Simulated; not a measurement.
**Gradients around a point defect in LiH with Br replacing H**

Defect: Br replacing H, neutral cell, 54 atoms; a supercell of LiH (rock salt type, Fm-3m) built from a COD entry, with all atoms left at the host's positions.

```cif
data_Li27H26Br
_symmetry_space_group_name_H-M 'Fm-3m'
_symmetry_Int_Tables_number 225
_cell_length_a 12.2205
_cell_length_b 12.2205
_cell_length_c 12.2205
_cell_angle_alpha 90.000
_cell_angle_beta 90.000
_cell_angle_gamma 90.000
loop_
_atom_site_label
_atom_site_type_symbol
_atom_site_symmetry_multiplicity
_atom_site_Wyckoff_symbol
_atom_site_fract_x
_atom_site_fract_y
_atom_site_fract_z
Li1 Li 32 f 0.3333 0.8333 0.8333
Li2 Li 24 e 0.5000 0.0000 0.8333
Li6 Li 48 h 0.8333 0.1667 0.0000
Li27 Li 4 a 0.0000 0.5000 0.5000
Br Br 4 b 0.5000 0.0000 0.0000
H29 H 48 i 0.6667 0.1667 0.0000
H32 H 32 f 0.8333 0.1667 0.1667
H42 H 24 e 0.0000 0.5000 0.3333
```

One atom of each set is listed; the run and its k-mesh use a cell of 54 atoms with edges of 8.64, 8.64, 8.64 Å.

Level of theory: DFT, PBE, plane waves and PAW, scalar-relativistic, 420 eV cutoff, Γ-centred 3×3×3 k-points, Fermi–Dirac smearing 0.01 eV.

V_zz is the principal component of the electric field gradient with the largest magnitude, η = (V_xx − V_yy)/V_zz and C_Q = eQV_zz/h.

Moments used: Q(79Br) = 308.7 mb; Q(7Li) = -40.10 mb; Q(2H) = 2.858 mb.

Question: List the sites by distance from the defect with their parameters.

Answer: The run is not spin-polarised.

```json
{"site": "Br", "atoms alike": "1", "distance (Å)": "0.00", "to the next image (Å)": "8.64", "V_zz (10²¹ V/m²)": "0.00", "η": "–", "C_Q (MHz)": "0"}
{"site": "Li2", "atoms alike": "6", "distance (Å)": "2.04", "to the next image (Å)": "7.34", "V_zz (10²¹ V/m²)": "0.11", "η": "0.00", "C_Q (MHz)": "-0.105"}
{"site": "H29", "atoms alike": "12", "distance (Å)": "2.88", "to the next image (Å)": "5.76", "V_zz (10²¹ V/m²)": "0.016", "η": "0.52", "C_Q (MHz)": "0.001"}
{"site": "Li1", "atoms alike": "8", "distance (Å)": "3.53", "to the next image (Å)": "6.11", "V_zz (10²¹ V/m²)": "0.006", "η": "0.00", "C_Q (MHz)": "-0.006"}
{"site": "H42", "atoms alike": "6", "distance (Å)": "4.07", "to the next image (Å)": "6.44", "V_zz (10²¹ V/m²)": "<0.005", "η": "–", "C_Q (MHz)": "≈0"}
{"site": "Li6", "atoms alike": "12", "distance (Å)": "4.55", "to the next image (Å)": "4.55", "V_zz (10²¹ V/m²)": "<0.005", "η": "–", "C_Q (MHz)": "≈0"}
{"site": "H32", "atoms alike": "8", "distance (Å)": "4.99", "to the next image (Å)": "4.99", "V_zz (10²¹ V/m²)": "<0.005", "η": "–", "C_Q (MHz)": "≈0"}
{"site": "Li27", "atoms alike": "1", "distance (Å)": "6.11", "to the next image (Å)": "6.11", "V_zz (10²¹ V/m²)": "0.00", "η": "–", "C_Q (MHz)": "0"}
```

In the pure host every site is cubic and has no gradient, so all of these come from the defect and its images; values under about 0.05 can also be numerical noise.

The impurity has 6 Li at 2.04 Å.

The defect repeats with the cell of 54 atoms, so it feels its images. Li6, H32 and Li27 lie about as near to a second image as to the first, so V_zz and η there (zeros too) aren't those beside a lone defect. The neighbours have not yet relaxed around the defect (largest force 2.7 eV/Å), and relaxing can change the values around it severalfold.

Run time: the run behind this (54 atoms in its input) took 24 s (wall time) on one thread of Arm Neoverse V2. Command: `dft run input.yaml --threads 1 --pin off --max-ram 2560MiB --backend cpu --events-out ev --progress --plain --runs-dir out`. The machine was shared with other jobs. The program was a development build.
